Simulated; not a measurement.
# CaSi2: properties at the relaxed cell, part 4 of 4

Aim: for CaSi2, fit an equation of state.

DFT PBE, scalar-relativistic, plane waves, PAW. Earlier steps stand in the parts before.

**6. Volume × 0.91**

input.yaml

```yaml
crystal:
  lattice:
    - [1.8642802349, 1.0763426954, 5.1094432013]
    - [-1.8642802349, 1.0763426954, 5.1094432013]
    - [0.0, -2.1526853909, 5.1094432013]
  atoms:
    - { symbol: Ca, position: [0.0, 0.0, 0.0] }
    - { symbol: Si, position: [0.8017756415, 0.8017756415, 0.8017756415] }
    - { symbol: Si, position: [0.1982243585, 0.1982243585, 0.1982243585] }
basis:
  ecutwfc: 420
kpoints:
  mp_grid: { grid: [12, 12, 12] }
hamiltonian:
  xc: pbe
scf:
  occupations: { method: gaussian, width: 0.1 }
output:
  forces: true
  stress: true
  eigenvalues: true
relax:
  adjacent_minimum: "off"
  f_tol: 0.01
  max_steps: 30
  cell: { stress_tol: 0.1, fix: [volume] }
```

The run is started by

```sh
$ dft run input.yaml --threads 1 --pin off --max-ram 2560MiB --backend cpu --events-out ev --progress --plain --runs-dir out
```

Output:

```text
Warning: RAYON_NUM_THREADS=1 ignored (pool sized by the plan → 1); use --threads N
basis.fft_grid_basis auto: the FFT boxes are laid along the combinations [[1, 0, -1], [0, 1, -1], [0, 0, 1]] of the cell's own vectors, 3.729, 3.729 and 5.544 Å long. The dense box has 25×25×40 points. Along the cell's own vectors, as sized, it would have 40×40×40, 2.56 times as many. Of the 12 symmetry operations that the crystal satisfies within crystal.symmetry.tolerance (time reversal apart; of a slab, those that keep its plane) the dense box along the cell's own vectors carries 12, and the one as laid loses 8 of those. basis.fft_grid_basis: typed keeps the cell's own vectors: state it where this run's energies or levels are differenced outside the engine with another run's, or held beside a run that keeps those vectors.
Engine: dft, aarch64-unknown-linux-gnu
Pseudopotentials: kind: paw
Pseudopotential: Ca, paw, valence charge 10, recommended cutoff 420 eV (normal), Ca.paw
Pseudopotential: Si, paw, valence charge 4, recommended cutoff 420 eV (normal), Si.paw
Functional definition: PBE
  parameter kappa = 0.804
  parameter beta = 0.06672455060314922
  exchange = pbe_x(kappa = kappa, mu = beta*pi^2/3)
  correlation = pbe_c(beta = beta)
Crystal: 3 atoms, lattice volume = 61.516 Å³
Basis set: ecut = 420 eV, 1235 PW (Γ), FFT grids on a1−a3, a2−a3, a3, exchange–correlation on 50×50×80 points (8 copies of the dense FFT grid, shifted against one another)
Bands: 13, of which v1, the nominal top of the filled ones, is band 9 counted from 1 (8 counted from 0)
Symmetry: 12 space group operations
Space group: R-3m (ITA 166), of the structure as read, at distance tolerance 3.9e-5 Å
k-points: 189 of 1728
Non-local potential: Ca, projectors of the file, l = 0: 3, l = 1: 2, l = 2: 2
Non-local potential: Si, projectors of the file, l = 0: 2, l = 1: 2, l = 2: 2
PAW form: soft (Blöchl's): semilocal exchange-correlation on the pseudo side does not see the compensation charge
PAW one-centre angular grid: Ca, 110 points (default); XC on 64 Gauss nodes
PAW one-centre angular grid: Si, 110 points (default); XC on 64 Gauss nodes
Initial density: superposition of atomic densities (neutral atoms: chi_scale 0, normalization atom), corrected by the library's trained network
Initial wavefunctions: pseudopotential atomic-orbital guess
Functional: x = pbe(κ = 0.804, μ = 0.2195149727645171), c = pbe(β = 0.06672455060314922)
SCF iter   1: F=—  HF=-3089.511781 eV  |F-HF|=—  |Δ(HF+E_count)|=         —  Δρ=2.07e-3  dr2=7.23e-3  ethr=1.77e-3  ⟨swp⟩=7.0  Hψ=17701  notcnv=0
preconditioner: auto → Kerker (q_TF=auto, 2.223 Å⁻¹)  [metal: Δε(μ)=0.002 eV  Ē_g=7.171 eV  σ=0.100 eV  W_gap=0.01  n_scr=14 (ndim 8)  ℏωp=15.0 eV  f_vac=0.000  D(μ)=0.78/eV (n_scr^D=2)]
SCF iter   2: F=—  HF=-3089.511285 eV  |F-HF|=—  |Δ(HF+E_count)|=   4.97e-4  Δρ=1.29e-3  dr2=2.48e-3  ethr=4.02e-5  ⟨swp⟩=1.5  Hψ=4113  notcnv=0
SCF iter   3: F=—  HF=-3089.511055 eV  |F-HF|=—  |Δ(HF+E_count)|=   2.29e-4  Δρ=3.43e-4  dr2=2.16e-4  ethr=1.38e-5  ⟨swp⟩=2.2  Hψ=2862  notcnv=0
SCF iter   4: F=—  HF=-3089.511050 eV  |F-HF|=—  |Δ(HF+E_count)|=   5.04e-6  Δρ=1.35e-4  dr2=1.59e-5  ethr=1.20e-6  ⟨swp⟩=2.0  Hψ=3046  notcnv=0
SCF iter   5: F=—  HF=-3089.511040 eV  |F-HF|=—  |Δ(HF+E_count)|=   1.01e-5  Δρ=2.18e-5  dr2=4.30e-7  ethr=8.83e-8  ⟨swp⟩=2.0  Hψ=3163  notcnv=0
SCF iter   6: F=-3089.511040 eV  HF=-3089.511040 eV  |F-HF|=7.38e-9  |Δ(HF+E_count)|=   1.40e-7  Δρ=5.77e-6  dr2=3.39e-8  ethr=5.56e-10  ⟨swp⟩=5.5  Hψ=12574  notcnv=0
SCF 1 converged in 6 iterations: F = -3089.511040 eV  dr2 = 3.39e-8
relax step   1: F+E_penalty+E_count = -3089.51104036 eV  Δ(F+E_penalty+E_count) = +0.000e0 eV  max|allowed force component| = 1.120e-1 eV/Å  Δτ_max = 0.0000 Å  P = +7.137 GPa  Ω = 61.516 Å³  fix = [volume]  reactions: volume +7.137 GPa  (6 SCF iters, dr2 threshold 1.00e-7 eV, accepted)
Basis set: ecut = 420 eV, 1223 PW (Γ), FFT grids on a1−a3, a2−a3, a3, exchange–correlation on 50×50×80 points (8 copies of the dense FFT grid, shifted against one another)
Initial density: handed on by an earlier stage of this run
Initial wavefunctions: those handed on with the density
iter 1 solved again at ethr=2.62e-7 eV; its pass at ethr=3.10e-3 eV (dr2=4.72e-5 eV) is discarded
SCF iter   1: F=—  HF=-3089.511802 eV  |F-HF|=—  |Δ(HF+E_count)|=         —  Δρ=2.81e-4  dr2=5.40e-5  ethr=2.62e-7  ⟨swp⟩=2.4  Hψ=18011  notcnv=0
preconditioner: auto → Kerker (q_TF=auto, 2.223 Å⁻¹)  [metal: Δε(μ)=0.019 eV  Ē_g=7.129 eV  σ=0.100 eV  W_gap=0.11  n_scr=14 (ndim 8)  ℏωp=15.0 eV  f_vac=0.000  D(μ)=0.75/eV (n_scr^D=2)]
SCF iter   2: F=—  HF=-3089.511780 eV  |F-HF|=—  |Δ(HF+E_count)|=   2.21e-5  Δρ=1.71e-4  dr2=2.03e-5  ethr=2.62e-7  ⟨swp⟩=1.0  Hψ=2457  notcnv=0
SCF iter   3: F=—  HF=-3089.511775 eV  |F-HF|=—  |Δ(HF+E_count)|=   4.52e-6  Δρ=2.13e-5  dr2=4.69e-7  ethr=1.13e-7  ⟨swp⟩=2.0  Hψ=2979  notcnv=0
SCF iter   4: F=-3089.511775 eV  HF=-3089.511775 eV  |F-HF|=1.17e-8  |Δ(HF+E_count)|=   6.57e-8  Δρ=7.60e-6  dr2=4.45e-8  ethr=1.67e-9  ⟨swp⟩=5.0  Hψ=11555  notcnv=0
SCF 2 converged in 4 iterations: F = -3089.511775 eV  dr2 = 4.45e-8
relax step   2: F+E_penalty+E_count = -3089.51177534 eV  Δ(F+E_penalty+E_count) = -7.350e-4 eV  max|allowed force component| = 7.678e-3 eV/Å  Δτ_max = 0.0064 Å  P = +7.016 GPa  Ω = 61.516 Å³  energy of the carried Pulay correction = +4.386e-16 eV  fix = [volume]  reactions: volume +7.016 GPa  (4 SCF iters, dr2 threshold 3.00e-7 eV, accepted)
iter 1 solved again at ethr=1.02e-7 eV; its pass at ethr=3.10e-3 eV (dr2=1.83e-5 eV) is discarded
SCF iter   1: F=—  HF=-3089.511855 eV  |F-HF|=—  |Δ(HF+E_count)|=         —  Δρ=1.25e-4  dr2=1.94e-5  ethr=1.02e-7  ⟨swp⟩=2.0  Hψ=18088  notcnv=0
preconditioner: auto → Kerker (q_TF=auto, 2.223 Å⁻¹)  [metal: Δε(μ)=0.021 eV  Ē_g=7.130 eV  σ=0.100 eV  W_gap=0.12  n_scr=14 (ndim 8)  ℏωp=15.0 eV  f_vac=0.000  D(μ)=0.75/eV (n_scr^D=2)]
SCF iter   2: F=—  HF=-3089.511837 eV  |F-HF|=—  |Δ(HF+E_count)|=   1.71e-5  Δρ=7.27e-5  dr2=6.70e-6  ethr=1.02e-7  ⟨swp⟩=1.3  Hψ=2592  notcnv=0
SCF iter   3: F=—  HF=-3089.511836 eV  |F-HF|=—  |Δ(HF+E_count)|=   1.77e-6  Δρ=1.16e-5  dr2=2.79e-7  ethr=3.72e-8  ⟨swp⟩=2.0  Hψ=3072  notcnv=0
SCF iter   4: F=-3089.511836 eV  HF=-3089.511836 eV  |F-HF|=9.14e-9  |Δ(HF+E_count)|=   9.10e-8  Δρ=4.30e-6  dr2=2.23e-8  ethr=3.53e-10  ⟨swp⟩=4.9  Hψ=10806  notcnv=0
SCF 3 converged in 4 iterations: F = -3089.511836 eV  dr2 = 2.23e-8
relax step   3: F+E_penalty+E_count = -3089.51183563 eV  Δ(F+E_penalty+E_count) = -6.028e-5 eV  max|allowed force component| = 9.899e-4 eV/Å  Δτ_max = 0.0008 Å  P = +7.002 GPa  Ω = 61.516 Å³  energy of the carried Pulay correction = +6.481e-17 eV  fix = [volume]  reactions: volume +7.002 GPa  (4 SCF iters, dr2 threshold 6.35e-8 eV, accepted)
Initial wavefunctions: pseudopotential atomic-orbital guess (no wavefunctions were taken with the density)
iter 1 solved again at ethr=5.96e-7 eV; its pass at ethr=3.10e-3 eV (dr2=1.07e-4 eV) is discarded
SCF iter   1: F=—  HF=-3089.511850 eV  |F-HF|=—  |Δ(HF+E_count)|=         —  Δρ=4.33e-6  dr2=2.23e-8  ethr=5.96e-7  ⟨swp⟩=3.0  Hψ=23761  notcnv=0
eigensolver tolerance schedule: the retry pair's looser diagonalisation over-reported the residual by 4808.53 of it (diagonalisation noise at 12.38 of the residual, at the tolerance the schedule requests for it); recorded, not acted on — ethr = c·dr2/N_el stays at c = 1.0e-1
preconditioner: auto → Kerker (q_TF=auto, 2.223 Å⁻¹)  [metal: Δε(μ)=0.020 eV  Ē_g=7.131 eV  σ=0.100 eV  W_gap=0.11  n_scr=14 (ndim 8)  ℏωp=15.0 eV  f_vac=0.000  D(μ)=0.75/eV (n_scr^D=2)]
SCF iter   2: F=—  HF=-3089.511836 eV  |F-HF|=—  |Δ(HF+E_count)|=   1.35e-5  Δρ=2.97e-6  dr2=1.23e-8  ethr=1.24e-10  ⟨swp⟩=2.5  Hψ=4326  notcnv=0
SCF iter   3: F=—  HF=-3089.511836 eV  |F-HF|=—  |Δ(HF+E_count)|=   1.84e-9  Δρ=8.55e-7  dr2=6.70e-10  ethr=6.82e-11  ⟨swp⟩=2.5  Hψ=3122  notcnv=0
SCF iter   4: F=—  HF=-3089.511836 eV  |F-HF|=—  |Δ(HF+E_count)|=  1.64e-11  Δρ=5.02e-7  dr2=1.31e-10  ethr=1.00e-12  ⟨swp⟩=4.7  Hψ=9987  notcnv=0
SCF iter   5: F=-3089.511836 eV  HF=-3089.511836 eV  |F-HF|=1.82e-12  |Δ(HF+E_count)|=  4.32e-11  Δρ=7.43e-8  dr2=3.11e-12  ethr=1.00e-12  ⟨swp⟩=4.0  Hψ=7585  notcnv=0
SCF 4 converged in 5 iterations: F = -3089.511836 eV  dr2 = 3.11e-12
relax step   4: F+E_penalty+E_count = -3089.51183616 eV  Δ(F+E_penalty+E_count) = -5.301e-7 eV  max|allowed force component| = 1.001e-3 eV/Å  Δτ_max = 0.0000 Å  P = +7.002 GPa  Ω = 61.516 Å³  fix = [volume]  reactions: volume +7.002 GPa  stress off target by 3.15e-2 GPa on what of the cell is left free  SCF on the basis re-selected at this cell (its energy is not comparable with the rows above)  (5 SCF iters)
basis re-selected at this cell: Δ(F+E_penalty+E_count) = -5.301e-7 eV, ΔP = -0.000 GPa vs the last step (what re-selecting the basis moved, of the pressure what is left beyond the Pulay correction that the steps carried, after the strain that the cell walked since its last selection, with what the two solves' SCF thresholds leave and, on support functions, any second-order correction that the steps lacked; it is no measure of the basis error at this ecutwfc). This SCF's stress stands 3.15e-2 GPa from its target on what of the cell is left free (relax.cell.stress_tol is 1.00e-1 GPa) and its largest allowed force component is 1.00e-3 eV/Å (relax.f_tol is 1.00e-2 eV/Å): within both
SCF converged after 5 iterations
Free energy (F): -3089.511836 eV
Harris-Foulkes:  -3089.511836 eV  (|F-HF|=1.82e-12)
Internal energy: -3089.508066 eV  (E = F + TS)
E sigma→0 (E₀):  -3089.509951 eV
Entropy (-TS):   -0.003770 eV (-1.257 meV/atom)
Fermi energy:    8.191061 eV
--- Per-component energies (eV) ---
  E_band       = -110.521559
  E_kinetic    = 362.935829
  E_local      = -806.843107  (includes V_loc(G=0)·N_el)
  E_nonlocal   = 116.412106
  E_hartree    = 276.999787
  E_xc         = -249.684566
  E_vxc        = -267.449046  (∫ρ·V_xc dr)
  E_paw        = -1884.041957  (= ΣΔE_a)
  E_vpaw       = -69.576912  (= ΣTr[D̂ρ^β])
  E_aug_tail   = 0.000006  (compensation charges beyond the density's cutoff)
  E_ewald      = -905.286165
  E_smearing   = -0.003770  (= −TS)
  E_closure    = 0.000000  (closes the sum)
  Σ components = -3089.511836   (vs F -3089.511836, Δ=0.00e0)
--- Forces (eV/Å), atoms counted from 1 ---
  atom   1  Ca     0.00000000     0.00000000     0.00000000
  atom   2  Si     0.00000000    -0.00000000     0.00100075
  atom   3  Si    -0.00000000     0.00000000    -0.00100075
  max |Σ_I F_I| component: 2.31e-18 eV/Å
--- Stress (GPa, compression-positive) ---
        6.986606      -0.000000      -0.000000
       -0.000000       6.986606      -0.000000
       -0.000000      -0.000000       7.033852
  P = ⅓ Tr σ = 7.0024 GPa (70.024 kbar)
--- Band table (eV; the first three rows and the last of 189) ---
  k-point 0: bands = ["-32.4822", "-13.5835", "-13.4706", "-13.4706", "-3.3697", "3.8968", "5.6929", "7.3089", "7.3089", "10.7721", "11.2916", "11.2916", "11.3427"]
  k-point 1: bands = ["-32.4809", "-13.5811", "-13.4847", "-13.4737", "-3.2756", "3.8810", "5.8216", "6.7389", "7.1486", "10.8801", "11.0731", "11.0810", "11.5616"]
  k-point 2: bands = ["-32.4774", "-13.5744", "-13.5230", "-13.4823", "-2.9972", "3.7973", "5.6793", "6.1648", "6.7773", "10.2430", "10.6734", "11.1483", "12.2236"]
  k-point 188: bands = ["-32.4820", "-13.6058", "-13.4709", "-13.4709", "-2.9911", "2.0869", "7.7225", "7.7225", "8.7029", "9.7515", "9.9604", "9.9604", "11.5088"]
--- Relaxed structure (3 steps of the walk, 3 accepted, 1 SCFs on fresh bases) ---
  F+E_penalty+E_count = -3089.51183616 eV   max|allowed force component| = 1.001e-3 eV/Å   (the final SCF, on the basis selected at the relaxed cell)
  cell:  # Å, volume = 61.5158 Å³
    - [1.8648130061706363, 1.076650291084275, 5.106524114169131]
    - [-1.8648130061706363, 1.076650291084275, 5.106524114169131]
    - [-4.308583389812741e-34, -2.153300582218522, 5.106524114158596]
  atoms:
    - { symbol: Ca, position: [3.772369029132789e-20, 3.772369029132787e-20, 3.7723690290940275e-20] }
    - { symbol: Si, position: [0.8013043802203265, 0.8013043802203265, 0.8013043802203265] }
    - { symbol: Si, position: [0.1986956197796735, 0.1986956197796735, 0.1986956197796735] }
```

Wall time 38 s (1 thread of Arm Neoverse V1, shared host); peak memory 0.43 GiB.

The steps of the relaxation:

| step | energy from step 1 (eV/cell) | largest force component (eV/Å) | pressure (GPa) | volume (Å³) |
| --- | --- | --- | --- | --- |
| 1 | 0.0000 | 0.1120 | 7.14 | 61.52 |
| 2 | -0.0007 | 0.0077 | 7.02 | 61.52 |
| 3 | -0.0008 | 0.0010 | 7.00 | 61.52 |
| 4 | -0.0008 | 0.0010 | 7.00 | 61.52 |

Step 1 is the start. Step 4 repeats the geometry before it on a plane-wave basis chosen anew for that cell, so its energy need not be comparable with the rows above.

Lengths and angles in the start's conventional setting:

|  | before | after | change |
| --- | --- | --- | --- |
| a (Å) | 3.729 | 3.730 | 0.0 % |
| b (Å) | 3.729 | 3.730 | 0.0 % |
| c (Å) | 15.328 | 15.320 | -0.1 % |
| volume (Å³/atom) | 20.51 | 20.51 | 0.0 % |
| shortest distance (Å) | 2.360 | 2.366 | +0.3 % |
| space group (0.01 Å) | R-3m | R-3m | same |

Forces and stress were held to the start's 12 operations: a distortion of lower symmetry was not tested.

**7. Variant: ecutwfc 300 eV**

input.yaml

```yaml
crystal:
  lattice:
    - [1.8648130062, 1.0766502911, 5.1065241142]
    - [-1.8648130062, 1.0766502911, 5.1065241142]
    - [0.0, -2.1533005822, 5.1065241142]
  atoms:
    - { symbol: Ca, position: [0.0, 0.0, 0.0] }
    - { symbol: Si, position: [0.8013043802, 0.8013043802, 0.8013043802] }
    - { symbol: Si, position: [0.1986956198, 0.1986956198, 0.1986956198] }
basis:
  ecutwfc: "300 eV"
kpoints:
  mp_grid: { grid: [12, 12, 12] }
hamiltonian:
  xc: pbe
scf:
  occupations: { method: gaussian, width: 0.1 }
output:
  forces: true
  eigenvalues: true
  stress: true
```

The run is started by

```sh
$ dft run input.yaml --threads 1 --pin off --max-ram 2560MiB --backend cpu --events-out ev --progress --plain --runs-dir out
```

Output, shortened:

```text
Warning: basis.ecutwfc = 300 eV is below the records' recommended 420 eV, and the density's cutoff is lower with it unless basis.ecutrho_ratio is high enough to keep the records' density cutoff: compare with a run at a higher cutoff
Warning: RAYON_NUM_THREADS=1 ignored (pool sized by the plan → 1); use --threads N
[...]
[... 4 set-up lines as earlier in the session ...]
[...]
--- Forces (eV/Å), atoms counted from 1 ---
  atom   1  Ca    -0.00000000     0.00000000     0.00000000
  atom   2  Si     0.00000000    -0.00000000     0.00006344
  atom   3  Si    -0.00000000     0.00000000    -0.00006344
[...]
--- Stress (GPa, compression-positive) ---
        6.982204      -0.000000      -0.000000
       -0.000000       6.982204       0.000000
       -0.000000       0.000000       7.005381
  P = ⅓ Tr σ = 6.9899 GPa (69.899 kbar)
--- Band table (eV; the first three rows and the last of 189) ---
  k-point 0: bands = ["-32.4952", "-13.5902", "-13.4766", "-13.4766", "-3.3699", "3.8981", "5.6961", "7.3172", "7.3172", "10.7744", "11.3054", "11.3054", "11.3514"]
[...]
```

Wall time 5.4 s (1 thread of Arm Neoverse V1, shared host); peak memory 0.35 GiB.

```
    run     ending   energy change  pressure (GPa)  gap (eV)  force (eV/Å)  cycles   time
 step 6  converged               0             7.0      0.00          0.00       -   38 s
variant  converged  +17.9 meV/atom             7.0      0.00          0.00       6  5.4 s
```

Changing the cutoff moves the energy by +17.9 meV/atom. The lower cutoff gives the higher energy: the smaller basis describes the state less well. The log warns that the cutoff is under what these potentials recommend, so the shift is basis error. The variant is not converged in its settings.

**8. The cell scaled to 1.10 of its volume**

input.yaml

```yaml
crystal:
  lattice:
    - [1.9824144783, 1.1445475327, 5.462083528]
    - [-1.9824144783, 1.1445475327, 5.462083528]
    - [0.0, -2.2890950654, 5.462083528]
  atoms:
    - { symbol: Ca, position: [0.0, 0.0, 0.0] }
    - { symbol: Si, position: [0.8034220825, 0.8034220825, 0.8034220825] }
    - { symbol: Si, position: [0.1965779175, 0.1965779175, 0.1965779175] }
basis:
  ecutwfc: 420
kpoints:
  mp_grid: { grid: [12, 12, 12] }
hamiltonian:
  xc: pbe
scf:
  occupations: { method: gaussian, width: 0.1 }
output:
  forces: true
  stress: true
  eigenvalues: true
relax:
  adjacent_minimum: "off"
  f_tol: 0.01
  max_steps: 30
  cell: { stress_tol: 0.1, fix: [volume] }
```

The run is started by

```sh
$ dft run input.yaml --threads 1 --pin off --max-ram 2560MiB --backend cpu --events-out ev --progress --plain --runs-dir out
```

Output, shortened:

```text
[...]
relax step   4: F+E_penalty+E_count = -3089.52196821 eV  Δ(F+E_penalty+E_count) = -1.289e-6 eV  max|allowed force component| = 4.103e-4 eV/Å  Δτ_max = 0.0000 Å  P = -4.868 GPa  Ω = 74.360 Å³  fix = [volume]  reactions: volume -4.868 GPa  stress off target by 2.09e-2 GPa on what of the [...]
SCF converged after 4 iterations
Free energy (F): -3089.521968 eV
[...]
E sigma→0 (E₀):  -3089.520046 eV
[...]
  cell:  # Å, volume = 74.3597 Å³
    - [1.9809400851624697, 1.143696291417072, 5.470217297968353]
    - [-1.9809400851624697, 1.143696291417072, 5.470217297968353]
    - [-3.629590368637723e-34, -2.2873925828341437, 5.470217297968353]
  atoms:
    - { symbol: Ca, position: [3.2998305918756975e-35, -3.446747204565284e-35, -7.345830634479346e-37] }
    - { symbol: Si, position: [0.8038983234093097, 0.8038983234093097, 0.8038983234093097] }
    - { symbol: Si, position: [0.19610167659069042, 0.19610167659069042, 0.19610167659069042] }
```

Run time: 45 s. Hardware: 1 thread of Arm Neoverse V1, shared host; peak memory 0.46 GiB.

**9. Point at V/V0 = 0.88**

input.yaml

```yaml
crystal:
  lattice:
    - [1.8440911465, 1.0646865198, 5.0497802606]
    - [-1.8440911465, 1.0646865198, 5.0497802606]
    - [0.0, -2.1293730397, 5.0497802606]
  atoms:
    - { symbol: Ca, position: [0.0, 0.0, 0.0] }
    - { symbol: Si, position: [0.8013043802, 0.8013043802, 0.8013043802] }
    - { symbol: Si, position: [0.1986956198, 0.1986956198, 0.1986956198] }
basis:
  ecutwfc: 420
kpoints:
  mp_grid: { grid: [12, 12, 12] }
hamiltonian:
  xc: pbe
scf:
  occupations: { method: gaussian, width: 0.1 }
output:
  forces: true
  stress: true
  eigenvalues: true
relax:
  adjacent_minimum: "off"
  f_tol: 0.01
  max_steps: 30
  cell: { stress_tol: 0.1, fix: [volume] }
```

The run is started by

```sh
$ dft run input.yaml --threads 1 --pin off --max-ram 2560MiB --backend cpu --events-out ev --progress --plain --runs-dir out
```

Output, shortened:

```text
[...]
relax step   4: F+E_penalty+E_count = -3089.40371502 eV  Δ(F+E_penalty+E_count) = +1.210e-7 eV  max|allowed force component| = 2.201e-3 eV/Å  Δτ_max = 0.0000 Å  P = +10.156 GPa  Ω = 59.488 Å³  fix = [volume]  reactions: volume +10.156 GPa  stress off target by 4.75e-2 GPa on what of the [...]
SCF converged after 4 iterations
Free energy (F): -3089.403715 eV
[...]
E sigma→0 (E₀):  -3089.401798 eV
[...]
  cell:  # Å, volume = 59.4878 Å³
    - [1.8444797998100215, 1.0649109089184832, 5.04765239010211]
    - [-1.8444797998100215, 1.0649109089184832, 5.04765239010211]
    - [-5.913028359540497e-34, -2.129821817886945, 5.0476523900915655]
  atoms:
    - { symbol: Ca, position: [-1.669910991895287e-20, -1.6699109918952695e-20, -1.6699109918622437e-20] }
    - { symbol: Si, position: [0.8008059281304926, 0.8008059281304926, 0.8008059281304928] }
    - { symbol: Si, position: [0.19919407186950724, 0.19919407186950724, 0.1991940718695073] }
```

Wall time 36 s (1 thread of Arm Neoverse V1, shared host); peak memory 0.43 GiB.

**10. Energy against volume**

```
volume (Å³/atom)  energy above the lowest point (meV/atom)  pressure (GPa)  gap on the mesh (eV)
          19.829                                      76.8           10.16                  0.00
          20.505                                      40.7            7.00                  0.00
          21.181                                      17.1            4.29                  0.00
          21.857                                       4.0            1.97                  0.00
          22.533                                       0.0           -0.03                  0.00
          23.209                                       3.9           -1.75                  0.00
          23.885                                      14.5           -3.23                  0.00
          24.787                                      37.4           -4.87                  0.00
```

**11. Results**

The summary covers parts 1 to 4.

| quantity | value |
| --- | --- |
| equilibrium volume of the fit | 22.52 Å³/atom |
| bulk modulus | 62 GPa |
| its pressure derivative | 4.0 |
| step 7, run with ecutwfc 300 eV (against step 6) | +17.9 meV/atom |

The fit puts the minimum at 22.52 Å³/atom with B = 62 GPa and B' = 4.0.
